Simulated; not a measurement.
# A run on InSb that went wrong

Intended: InSb, PBE, plane waves and PAW. The input:

```yaml
crystal:
  lattice:
    - [2.312547475, -4.002622895, 0.0]
    - [2.312547475, 4.002622895, 0.0]
    - [0.0, 0.0, 7.6162979]
  atoms:
    - { symbol: In, position: [0.33188154, 0.66811846, 0.48814893], spin: 2.0 }
    - { symbol: In, position: [0.66811846, 0.33188154, 0.98814893] }
    - { symbol: Sb, position: [0.33449833, 0.66550167, 0.86185107] }
    - { symbol: Sb, position: [0.66550167, 0.33449833, 0.36185107] }
basis:
  ecutwfc: 420
kpoints:
  mp_grid: { grid: [10, 10, 6] }
hamiltonian:
  xc: pbe
scf:
  occupations: { method: gaussian, width: 0.1 }
output:
  forces: true
  stress: true
  eigenvalues: true
  populations: true
magnetization:
  spin_polarized: false
```

Command:

```bash
dft run input.yaml --threads 1 --pin off --max-ram 2560MiB --backend cpu --events-out ev --progress --plain --runs-dir out
```

From the log:

```text
Error: inconsistent input (magnetization.spin_polarized): false but per-atom `spin:`, `per_species`, `initial_magnetization`, `magnetic_field`, or `spin_locking` is set
```

**Question.** Which fault does the input hold?
A. An atom left out of the cell, with fixed occupations
B. Lattice vectors in bohr read as angstrom
C. Cartesian positions typed as fractional ones
D. Starting moments without spin polarisation
E. A Hubbard U on a species that isn't in the cell

**Answer.** D. Moments need two spin channels. The cure is the moments removed, as this run is meant to be without spin (a magnetic crystal would need spin polarisation switched on instead).

Mended input, as a difference:

```diff
 crystal:
   atoms:
-    - { symbol: In, position: [0.33188154, 0.66811846, 0.48814893], spin: 2.0 }
+    - { symbol: In, position: [0.33188154, 0.66811846, 0.48814893] }
-magnetization:
-  spin_polarized: false
```

Result of the mended run: a largest force of 0.013 eV/Å, a pressure of 1.40 GPa.

The mended run took 52 s on 1 thread of Intel(R) Xeon(R) Processor @ 2.70GHz (shared host), peak memory 0.68 GiB.

This wurtzite form isn't the usual stable structure of the compound.